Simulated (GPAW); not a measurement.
# SiC (Moissanite 3C) (F-43m) in GPAW: notebook, part 2 of 2

GPAW 26.7.0. The steps go on from the part before.

## 3. Wannier functions, WC

run.py

```python
import json
import numpy as np
from ase.dft.bandgap import bandgap
from ase.dft.wannier import Wannier
from ase.io import read, write
from ase.units import GPa
from gpaw import GPAW, PW, setup_paths

setup_paths.insert(0, '.')

atoms = read('POSCAR')

calc = GPAW(mode=PW(640),
            xc='WC',
            kpts={'size': (10, 10, 10), 'gamma': True},
            occupations={'name': 'fermi-dirac', 'width': 0.005},
            nbands=11,
            convergence={'density': 1e-05, 'energy': 1e-05},
            maxiter=50,
            txt='gpaw.txt')
atoms.calc = calc
energy = atoms.get_potential_energy()
forces = atoms.get_forces()
stress = atoms.get_stress()
calc.write('gs.gpw')
write('result.traj', atoms)
print(f'Energy: {energy:.6f} eV')
print('Forces (eV/A):')
print(forces.round(4))
print('Stress (GPa):', (stress / GPa).round(3))
print('Fermi level:', round(calc.get_fermi_level(), 4), 'eV')
print(f'Gap: {bandgap(calc)[0]:.4f} eV, direct: {bandgap(calc, direct=True)[0]:.4f} eV')

nocc = int(round(calc.get_number_of_electrons() / 2))
full = calc.fixed_density(kpts={'size': (4, 4, 4), 'gamma': True}, symmetry='off', nbands=nocc + 6,
                          convergence={'bands': nocc}, txt='full.txt')
wan, values = None, []
for seed in range(6):  # several starts, since the search can end in a local maximum
    trial = Wannier(nwannier=nocc, calc=full, nbands=nocc, functional='std',
                    initialwannier='orbitals' if seed == 0 else 'random', rng=np.random.RandomState(seed))
    trial.localize(tolerance=1e-6)
    values.append(trial.get_functional_value())
    print(f'start {seed}: functional {values[-1]:.5f}', flush=True)
    if values[-1] == max(values):
        wan = trial
wan.localize(step=0.1, tolerance=1e-8)
wan.translate_all_to_cell((0, 0, 0))
centres, spreads = wan.get_centers(), wan.get_spreads()
for x, s in zip(centres, spreads):
    d = np.linalg.norm(atoms.repeat(3).positions - atoms.cell.sum(0) - x, axis=1)
    print(x.round(4), f'spread {s:.4f} A^2, nearest {atoms[d.argmin() % len(atoms)].symbol} at {d.min():.3f} A')
onsite = wan.get_hopping((0, 0, 0)).diagonal().real
print('On-site energies:', onsite.round(4))
json.dump({'centres': centres.tolist(), 'spreads': spreads.tolist(), 'onsite': onsite.tolist(), 'values': values},
          open('wannier.json', 'w'))
```

POSCAR

```
SiC
1.0
    0.0000000000      2.1790000000      2.1790000000
    2.1790000000      0.0000000000      2.1790000000
    2.1790000000      2.1790000000      0.0000000000
Si C
1 1
Direct
    0.0000000000      0.0000000000      0.0000000000
    0.7500000000      0.7500000000      0.7500000000
```

Potentials or basis: PAW data sets generated in the run's folder for this functional, pw.

The run is started by

```
$ gpaw-setup -f WC C Si
$ OMP_NUM_THREADS=1 python run.py
```

gpaw.txt:

```text
__  _  _
 | _ |_)|_||  |
 |__||  | ||/\| - 26.7.0

Input parameters:
  mode=PW(ecut=640.0),
  convergence={'density': 1e-05, 'energy': 1e-05},
  kpts=MonkhorstPack(size=(10, 10, 10), gamma=True),
  maxiter=50,
  nbands=11,
  occupations=Occupations(name='fermi-dirac', width=0.005),
  xc=XC(name='WC')

Diagonalizing LCAO Hamiltonian
Converting LCAO to pw mode

                 C

       Si

Atoms  # Å, Bohr magnetons
|   | symbol |        x |        y |        z |    initial magnetic moments |
|---|--------|----------|----------|----------|-----------------------------|
| 0 |     Si | 0.000000 | 0.000000 | 0.000000 | ( 0.0000,  0.0000,  0.0000) |
| 1 |      C | 3.268500 | 3.268500 | 3.268500 | ( 0.0000,  0.0000,  0.0000) |

Unit cell  # Å
| periodic |        x |        y |        z |  lengths |    angles |
|----------|----------|----------|----------|----------|-----------|
|      yes | 0.000000 | 2.179000 | 2.179000 | 3.081571 | 60.000000 |
|      yes | 2.179000 | 0.000000 | 2.179000 | 3.081571 | 60.000000 |
|      yes | 2.179000 | 2.179000 | 0.000000 | 3.081571 | 60.000000 |

Number of symmetries: 24
Symmetry operations  # r_c * U_cc + t_c -> r_c
|    | kind |            matrix            |
|----|------|------------------------------|
|  0 |  E   |  1, 0, 0,  0, 1, 0,  0, 0, 1 |
|  1 |  σ   |  1, 0, 0,  0, 0, 1,  0, 1, 0 |
|  2 |  σ   |  1, 0,-1,  0, 1,-1,  0, 0,-1 |
|  3 |  C3  |  1, 0,-1,  0, 0,-1,  0, 1,-1 |
|  4 |  C3  |  1,-1, 0,  0,-1, 1,  0,-1, 0 |
|  5 |  σ   |  1,-1, 0,  0,-1, 0,  0,-1, 1 |
|  6 |  σ   |  0, 1, 0,  1, 0, 0,  0, 0, 1 |
[... 146 lines left out ...]
maximum number of iterations: 50

SCF iterations
|iter     | |      energy | eigst |  dens |
|---------|-|-------------|-------|-------|
|iter:   1| |  -17.381288 | -0.15 |       |
|iter:   2| |  -17.012673 | -2.45 | -0.57 |
|iter:   3| |  -15.756168 | -1.01 | -0.61 |
|iter:   4| |  -15.755447 | -3.01 | -1.34 |
|iter:   5| |  -15.757158 | -3.62 | -1.71 |
|iter:   6| |  -15.757213 | -5.58 | -2.67 |
|iter:   7| |  -15.757216c| -6.86 | -3.35 |
|iter:   8| |  -15.757216c| -7.47c| -4.21 |
|iter:   9| |  -15.757216c| -8.50c| -5.42c|

Converged in 9 steps
Energy contributions relative to reference atoms: (reference = -8905.142115)

Energy contributions:
  Kinetic:          16.099458
  Coulomb:         -13.675197
  Zero:             -0.013861
  External:          0.000000
  Xc:              -18.167617
  Entropy:          -0.000000
  Spinorbit:         0.000000
  ----------------------------
  Free energy:     -15.757216
  Extrapolated:    -15.757216

dipole moment: (-8.045198, -8.045198, -8.045198)  # |e|*Ang

Fermi level: 9.320
Eigenvalues  # (at kpt = [0.000, 0.000, 0.000])
| band index |      eig [eV] | occ [0-2] |
|------------|---------------|-----------|
|          0 |        -7.252 |     2.000 |
|          1 |         8.160 |     2.000 |
|          2 |         8.160 |     2.000 |
|          3 |         8.160 |     2.000 |
|          4 |        14.384 |     0.000 |
|          5 |        15.418 |     0.000 |
|          6 |        15.418 |     0.000 |
|          7 |        15.418 |     0.000 |
|          8 |        22.661 |     0.000 |
|          9 |        22.661 |     0.000 |
|         10 |        24.424 |     0.000 |

Gap: 1.275 eV
Transition (v -> c):
  (s=0, k=0, n=3, [0.00, 0.00, 0.00]) -> (s=0, k=41, n=4, [0.50, 0.50, 0.00])
Direct/indirect transitions are different
Direct gap: 4.478 eV
Transition at: (s=0, k=41, n=3, [0.50, 0.50, 0.00])

Forces  # eV/Ang
|       x |        y |       z |
|---------|----------|---------|
| 0.00000 |  0.00000 | 0.00000 |  # Si   0
| 0.00000 | -0.00000 | 0.00000 |  # C    1

Stress tensor  # eV/Ang^3
|         x |         y |         z |
|-----------|-----------|-----------|
| -0.006603 | -0.000000 |  0.000000 |
| -0.000000 | -0.006603 | -0.000000 |
|  0.000000 | -0.000000 | -0.006603 |

# Writing to gs.gpw (mode='')
```

stdout:

```text
Energy: -15.757216 eV
Forces (eV/A):
[[ 0.  0.  0.]
 [ 0. -0.  0.]]
Stress (GPa): [-1.058 -1.058 -1.058 -0.     0.    -0.   ]
Fermi level: 9.3197 eV
Gap: 1.2754 eV, direct: 4.4776 eV
start 0: functional 9.95642
start 1: functional 9.95636
start 2: functional 9.95636
start 3: functional 9.47192
start 4: functional 9.47187
start 5: functional 9.47186
[2.8856 2.8852 3.6392] spread 1.0777 A^2, nearest C at 0.657 A
[3.6397 2.8858 2.8854] spread 1.0777 A^2, nearest C at 0.657 A
[3.6393 3.6395 3.6398] spread 1.0777 A^2, nearest C at 0.643 A
[2.8854 3.6395 2.8856] spread 1.0777 A^2, nearest C at 0.657 A
On-site energies: [2.2727 2.2726 2.2727 2.2726]
```

full.txt:

```text
Diagonalizing LCAO Hamiltonian
Converting LCAO to pw mode
convergence criteria:
- Maximum integral of absolute [eigenst]ate change: 4e-08 eV^2 / valence electron
maximum number of iterations: 50

SCF iterations
|iter     | |      energy | eigst |  dens |
|---------|-|-------------|-------|-------|
|iter:   1| |             | -0.11 |       |
|iter:   2| |             | -2.70 |       |
|iter:   3| |             | -5.04 |       |
|iter:   4| |             | -7.07 |       |
|iter:   5| |             | -8.15c|       |
SCF steps: 5
  __  _  _
 | _ |_)|_||  |
 |__||  | ||/\| - 26.7.0

Input parameters:
  mode=PW(ecut=640.0),
  convergence={'bands': 4},
  gpts=array([18, 18, 18]),
  kpts=MonkhorstPack(size=(4, 4, 4), gamma=True),
  maxiter=50,
  nbands=10,
  occupations=Occupations(name='fermi-dirac', width=0.005),
  symmetry=Symmetry(point_group=False, time_reversal=False),
  xc=XC(name='WC')
```

Results:

- Free energy: -15.7572 eV
- Pressure: 1.1 GPa
- Band gap on the k mesh: 1.28 eV, indirect (least direct gap 4.48 eV)
- Total Wannier spread: 4.31 Å² over 4 functions

Wannier centres (Å) and spreads (Å²):
| function | x | y | z | spread |
| --- | --- | --- | --- | --- |
| 1 | 2.886 | 2.885 | 3.639 | 1.078 |
| 2 | 3.640 | 2.886 | 2.885 | 1.078 |
| 3 | 3.639 | 3.639 | 3.640 | 1.078 |
| 4 | 2.885 | 3.639 | 2.886 | 1.078 |

Caveat: the cutoff is short for stress and forces, so pressures can be off by a GPa or more. A k mesh can miss the band edges.

## 4. Wannier functions, PBE

run.py: that of step 3 with these lines changed.

```diff
@@ -6,13 +6,11 @@
 from ase.units import GPa
-from gpaw import GPAW, PW, setup_paths
+from gpaw import GPAW, PW
 
-setup_paths.insert(0, '.')
+atoms = read('SiC.cif')
 
-atoms = read('POSCAR')
-
-calc = GPAW(mode=PW(640),
-            xc='WC',
+calc = GPAW(mode=PW(800),
+            xc='PBE',
             kpts={'size': (10, 10, 10), 'gamma': True},
-            occupations={'name': 'fermi-dirac', 'width': 0.005},
-            nbands=11,
+            occupations={'name': 'fermi-dirac', 'width': 0.05},
+            nbands=10,
             convergence={'density': 1e-05, 'energy': 1e-05},
@@ -39,3 +37,3 @@
     trial = Wannier(nwannier=nocc, calc=full, nbands=nocc, functional='std',
-                    initialwannier='orbitals' if seed == 0 else 'random', rng=np.random.RandomState(seed))
+                    initialwannier='scdm' if seed == 0 else 'random', rng=np.random.RandomState(seed))
     trial.localize(tolerance=1e-6)
```

SiC.cif

```cif
data_SiC
_cell_length_a 3.08157135
_cell_length_b 3.08157135
_cell_length_c 3.08157135
_cell_angle_alpha 60.00000000
_cell_angle_beta 60.00000000
_cell_angle_gamma 60.00000000
_space_group_name_H-M_alt 'P1'
_space_group_name_Hall 'P 1'
_space_group_IT_number 1
loop_
_space_group_symop_operation_xyz
'x,y,z'
loop_
_atom_site_label
_atom_site_type_symbol
_atom_site_symmetry_multiplicity
_atom_site_Wyckoff_symbol
_atom_site_fract_x
_atom_site_fract_y
_atom_site_fract_z
_atom_site_occupancy
Si1 Si 1 a 0.0000000000 0.0000000000 0.0000000000 1
C1 C 1 a 0.7500000000 0.7500000000 0.7500000000 1
```

Potentials or basis: GPAW PAW data sets (gpaw-data 1.2.1), pw.

The run is started by

```
$ OMP_NUM_THREADS=1 python run.py
```

gpaw.txt:

```text
__  _  _
 | _ |_)|_||  |
 |__||  | ||/\| - 26.7.0

Input parameters:
  mode=PW(ecut=800.0),
  convergence={'density': 1e-05, 'energy': 1e-05},
  kpts=MonkhorstPack(size=(10, 10, 10), gamma=True),
  maxiter=50,
  nbands=10,
  occupations=Occupations(name='fermi-dirac', width=0.05),
  xc=XC(name='PBE')

Diagonalizing LCAO Hamiltonian
Converting LCAO to pw mode

                    C

       Si

Atoms  # Å, Bohr magnetons
|   | symbol |        x |        y |        z |    initial magnetic moments |
|---|--------|----------|----------|----------|-----------------------------|
| 0 |     Si | 0.000000 | 0.000000 | 0.000000 | ( 0.0000,  0.0000,  0.0000) |
| 1 |      C | 4.622357 | 2.668719 | 1.887069 | ( 0.0000,  0.0000,  0.0000) |

Unit cell  # Å
| periodic |        x |        y |        z |  lengths |    angles |
|----------|----------|----------|----------|----------|-----------|
|      yes | 3.081571 | 0.000000 | 0.000000 | 3.081571 | 60.000000 |
|      yes | 1.540786 | 2.668719 | 0.000000 | 3.081571 | 60.000000 |
|      yes | 1.540786 | 0.889573 | 2.516092 | 3.081571 | 60.000000 |

Number of symmetries: 24
Symmetry operations  # r_c * U_cc + t_c -> r_c
|    | kind |            matrix            |
|----|------|------------------------------|
|  0 |  E   |  1, 0, 0,  0, 1, 0,  0, 0, 1 |
|  1 |  σ   |  1, 0, 0,  0, 0, 1,  0, 1, 0 |
|  2 |  σ   |  1, 0,-1,  0, 1,-1,  0, 0,-1 |
|  3 |  C3  |  1, 0,-1,  0, 0,-1,  0, 1,-1 |
|  4 |  C3  |  1,-1, 0,  0,-1, 1,  0,-1, 0 |
|  5 |  σ   |  1,-1, 0,  0,-1, 0,  0,-1, 1 |
|  6 |  σ   |  0, 1, 0,  1, 0, 0,  0, 0, 1 |
|  7 |  C3  |  0, 1, 0,  0, 0, 1,  1, 0, 0 |
|  8 |  C2  |  0, 1,-1,  1, 0,-1,  0, 0,-1 |
|  9 |  S4  |  0, 1,-1,  0, 0,-1,  1, 0,-1 |
| 10 |  C3  |  0, 0, 1,  1, 0, 0,  0, 1, 0 |
| 11 |  σ   |  0, 0, 1,  0, 1, 0,  1, 0, 0 |
| 12 |  S4  |  0, 0,-1,  1, 0,-1,  0, 1,-1 |
| 13 |  C3  |  0, 0,-1,  0, 1,-1,  1, 0,-1 |
| 14 |  S4  |  0,-1, 1,  1,-1, 0,  0,-1, 0 |
| 15 |  C2  |  0,-1, 1,  0,-1, 0,  1,-1, 0 |
| 16 |  C3  |  0,-1, 0,  1,-1, 0,  0,-1, 1 |
| 17 |  S4  |  0,-1, 0,  0,-1, 1,  1,-1, 0 |
| 18 |  S4  | -1, 1, 0, -1, 0, 1, -1, 0, 0 |
| 19 |  C3  | -1, 1, 0, -1, 0, 0, -1, 0, 1 |
| 20 |  C3  | -1, 0, 1, -1, 1, 0, -1, 0, 0 |
| 21 |  S4  | -1, 0, 1, -1, 0, 0, -1, 1, 0 |
| 22 |  σ   | -1, 0, 0, -1, 1, 0, -1, 0, 1 |
| 23 |  C2  | -1, 0, 0, -1, 0, 1, -1, 1, 0 |

BZ-sampling:
  Number of BZ points: 1000
  Number of IBZ points: 47

  Monkhorst-Pack size: [10, 10, 10]
  Monkhorst-Pack shift: [0.05, 0.05, 0.05]

K-points  # in reciprocal-cell coordinates
[... 77 lines left out ...]
    | kind |    occ | energy [eV] | rcut [Å] |
    |------|--------|-------------|----------|
    |   2s |  2.000 |     -13.751 |    0.635 |
    |   2p |  2.000 |      -5.284 |    0.635 |
    |    s |        |      13.461 |    0.635 |
    |    p |        |      21.927 |    0.635 |
    |    d |        |       0.000 |    0.635 |

    Using partial waves for C as LCAO basis

Reference energy: -8913.972366  # eV

eigensolver:
  PPCG
  Converge bands: occupied
  niter=2

density mixing:
  MSR1-Mixer
  Pratt-step length: 0.05
  Maximum mixing coefficient: 0.75
  Old densities: 10
  SVD Regularization: 0.005
  Good broyden scale: 1.0
  Trust region scale: 1.0
  Backstep threshold: 4.0
  History deletion threshold: 6.0
  Fourier metric: weight=20.0, sigma=0.015

occupation numbers:
  Fermi-Dirac:
    width: 0.0500  # eV

poisson solver:
  ecut: 6400.0  # eV

xc functional:
  name: PBE with 2 nearest neighbor stencil

convergence criteria:
- Maximum integral of absolute [dens]ity change: 1e-05 electrons / valence electron
- Maximum [total energy] change in last 3 cyles: 1e-05 eV / valence electron
- Maximum integral of absolute [eigenst]ate change: 4e-08 eV^2 / valence electron
maximum number of iterations: 50

SCF iterations
|iter     | |      energy | eigst |  dens |
|---------|-|-------------|-------|-------|
|iter:   1| |  -16.600267 | -0.14 |       |
|iter:   2| |  -16.224146 | -2.28 | -0.56 |
|iter:   3| |  -14.971404 | -0.78 | -0.61 |
|iter:   4| |  -14.976991 | -2.84 | -1.31 |
|iter:   5| |  -14.980273 | -3.41 | -1.68 |
|iter:   6| |  -14.980342 | -5.32 | -2.68 |
|iter:   7| |  -14.980348c| -6.51 | -3.27 |
|iter:   8| |  -14.980348c| -8.15c| -4.14 |
|iter:   9| |  -14.980348c| -8.47c| -5.07c|

Converged in 9 steps
Energy contributions relative to reference atoms: (reference = -8913.972366)

Energy contributions:
  Kinetic:          16.215755
  Coulomb:         -13.661663
  Zero:             -0.014583
  External:          0.000000
  Xc:              -17.519857
  Entropy:          -0.000000
  Spinorbit:         0.000000
  ----------------------------
  Free energy:     -14.980348
  Extrapolated:    -14.980348

dipole moment: (-11.395911, -6.579432, -4.652361)  # |e|*Ang

Fermi level: 8.943
Eigenvalues  # (at kpt = [0.000, 0.000, 0.000])
| band index |      eig [eV] | occ [0-2] |
|------------|---------------|-----------|
|          0 |        -7.165 |     2.000 |
|          1 |         8.249 |     2.000 |
|          2 |         8.249 |     2.000 |
|          3 |         8.249 |     2.000 |
|          4 |        14.507 |     0.000 |
|          5 |        15.550 |     0.000 |
|          6 |        15.550 |     0.000 |
|          7 |        15.550 |     0.000 |
|          8 |        22.761 |     0.000 |
|          9 |        22.761 |     0.000 |

Gap: 1.350 eV
Transition (v -> c):
  (s=0, k=0, n=3, [0.00, 0.00, 0.00]) -> (s=0, k=41, n=4, [0.50, 0.50, 0.00])
Direct/indirect transitions are different
Direct gap: 4.542 eV
Transition at: (s=0, k=41, n=3, [0.50, 0.50, 0.00])

Forces  # eV/Ang
|       x |        y |        z |
|---------|----------|----------|
| 0.00000 | -0.00000 | -0.00000 |  # Si   0
| 0.00000 |  0.00000 | -0.00000 |  # C    1

Stress tensor  # eV/Ang^3
|         x |         y |         z |
|-----------|-----------|-----------|
| -0.028127 |  0.000000 |  0.000000 |
|  0.000000 | -0.028127 |  0.000000 |
|  0.000000 |  0.000000 | -0.028127 |

# Writing to gs.gpw (mode='')
```

stdout:

```text
Energy: -14.980348 eV
Forces (eV/A):
[[ 0. -0. -0.]
 [ 0.  0. -0.]]
Stress (GPa): [-4.506 -4.506 -4.506  0.     0.     0.   ]
Fermi level: 8.9431 eV
Gap: 1.3497 eV, direct: 4.5419 eV
start 0: functional 9.48159
start 1: functional 9.96717
start 2: functional 9.96720
start 3: functional 9.96719
start 4: functional 9.96720
start 5: functional 9.96720
[4.081  2.971  2.1013] spread 1.0714 A^2, nearest C at 0.656 A
[5.1465 2.9718 2.1011] spread 1.0715 A^2, nearest C at 0.642 A
[4.6138 2.6639 1.2312] spread 1.0715 A^2, nearest C at 0.656 A
[4.6145 2.0487 2.1011] spread 1.0715 A^2, nearest C at 0.656 A
On-site energies: [2.3652 2.3654 2.3654 2.3653]
```

What came out:

```yaml
Free_energy: -14.9803 eV
Pressure: 4.5 GPa
Band_gap_on_the_k_mesh: 1.35 eV, indirect (least direct gap 4.54 eV)
Total_Wannier_spread: 4.29 Å² over 4 functions
```

Wannier centres (Å) and spreads (Å²):
| function | x | y | z | spread |
| --- | --- | --- | --- | --- |
| 1 | 4.081 | 2.971 | 2.101 | 1.071 |
| 2 | 5.146 | 2.972 | 2.101 | 1.071 |
| 3 | 4.614 | 2.664 | 1.231 | 1.071 |
| 4 | 4.614 | 2.049 | 2.101 | 1.071 |

A k mesh can miss the band edges.

## 5. Summary

```tsv
task	level	potentials or basis	cell	cutoff (eV)	smearing	maxiter	convergence	supercell	supercell k mesh	displacement	other keys	gap on the mesh (eV)	pressure (GPa)
phonons	PBEint	PAW data sets generated in the run's folder for this functional, pw	relaxed	680	fermi-dirac 0.05 eV	150	density=1e-06 eigenstates=1e-09	1 × 1 × 1	10 × 10 × 10	0.01	-	1.22	0.0
Wannier functions	WC	PAW data sets generated in the run's folder for this functional, pw	as given	640	fermi-dirac 0.005 eV	50	-	-	-	-	several, not listed	1.28	1.1
Wannier functions	PBE	GPAW PAW data sets (gpaw-data 1.2.1), pw	as given	800	fermi-dirac 0.05 eV	50	-	-	-	-	several, not listed	1.35	4.5
```

Alike in all rows: no spin polarisation; k mesh 10 × 10 × 10.

Caveats: the cutoff is short for stress and forces, so pressures can be off by a GPa or more (some runs); the LO-TO splitting is left out (some runs).

Total energies depend on the potentials used, so only differences within one code and one set of settings carry meaning.

## 6. Comparison with measurements

Step 2. Measured gap of SiC: 2.4 eV (indirect; quoted in “Insight into the structural, elastic and electronic properties of a new orthorhombic 6O-SiC polytype”, 2020, pmc:7200658). This calculation gives 1.22 eV (-1.18 eV). The value is that of PBEint on a finite k mesh, which can miss the band edges, without temperature or zero-point motion.
